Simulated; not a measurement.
# Hf, hcp: geometry optimisation

All numbers below come from DFT, BLYP, plane waves (420 eV) with PAW, scalar-relativistic. The PAW files were generated under PBE, with cores re-solved for the functional.

k-point mesh 11×11×6, Fermi-Dirac smearing 0.1 eV, no spin polarisation. Cell and atoms relax.

Starting structure:

```yaml
crystal:
  lattice:
    - [3.1966985242, 0.0, 0.0]
    - [-1.5983492621, 2.7684221302, 0.0]
    - [0.0, 0.0, 5.0578]
  atoms:
    - { symbol: Hf, position: [0.3333333333, 0.6666666667, 0.25] }
    - { symbol: Hf, position: [0.6666666667, 0.3333333333, 0.75] }
hamiltonian:
  xc: blyp
  pseudopotentials:
    kind: paw
    paw:
      Hf: "pseudopotentials/Hf.paw"
basis:
  ecutwfc: 420
  fft_grid_basis: typed
kpoints:
  mp_grid: { grid: [11, 11, 6], shift: [0, 0, 0] }
magnetization:
  spin_polarized: false
scf:
  occupations: { method: fermi_dirac, width: 0.1 }
relax:
  max_steps: 60
  f_tol: 0.01
  cell: {}
```

Question: What cell does the relaxation end in?

Answer: P6_3/mmc with a = 3.232 Å, c = 5.115 Å (c/a = 1.582); 23.14 Å³ per atom against 22.38 at the start (3.4 %).

Question: How much energy does the relaxation gain?

Answer: 8.3 meV per atom.

Path of the relaxation (the plane waves are chosen anew near the end, which can shift the energy a little):

```tsv
step	E − E(final) (meV/atom)	V (Å³/atom)	P (GPa)	max force (eV/Å)
0	8.30	22.380	3.59	0.000
1	0.19	23.185	-0.20	0.000
2	0.15	23.140	0.00	0.000
3	0.00	23.140	0.00	0.000
```

Run time: a run of the BLYP relaxation behind this (2 atoms in its input) took 3.6 s of wall time on 4 threads (processor not recorded). The program was a development build.
